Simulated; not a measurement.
**Lattice vibrations of GaP at Γ at 15 GPa**

Method: DFT PBE, scalar-relativistic, plane waves, PAW. Cutoff 420 eV, 12×12×6 k-points (Γ-centred), fixed occupations. No spin polarisation. Phonons by linear response, acoustic sum rule imposed.

The cell, relaxed at 15 GPa:
```yaml
crystal:
  lattice:
    - [3.69643, 0.00000, 0.00000]
    - [-1.84821, 3.20120, 0.00000]
    - [0.00000, 0.00000, 6.11435]
  atoms:
    - { symbol: Ga, position: [0.66667, 0.33333, 0.50068] }
    - { symbol: Ga, position: [0.33333, 0.66667, 0.00068] }
    - { symbol: P, position: [0.66667, 0.33333, 0.87332] }
    - { symbol: P, position: [0.33333, 0.66667, 0.37332] }
```

Other phases may be more stable at this pressure. The run warned that the force constants aren't converged on this k mesh, so the frequencies and all that is formed from them are rough.

(1) Give the high-frequency dielectric tensor ε∞.

(2) Give the Born effective charges.

(3) How large is the static dielectric tensor with the ions free to move, and what share of it is ionic?

Answers

(1)
```
 9.57  0.00  0.00
 0.00  9.57  0.00
 0.00  0.00 10.05
```

(2)
```csv
atom,Z*xx,Z*yy,Z*zz,mean
Ga (atom 1),1.85,1.85,2.01,1.91
P (atom 3),-1.85,-1.85,-2.01,-1.91
```

(3)
```
10.9  0.0  0.0
 0.0 10.9  0.0
 0.0  0.0 11.6
```
The ions give 12 % of its trace.

This wurtzite form isn't the usual stable structure of the compound at low pressure.

Cost: 1 run of about 5.5 core-minutes, on Intel Xeon Platinum 8488C (Sapphire Rapids) (shared hosts).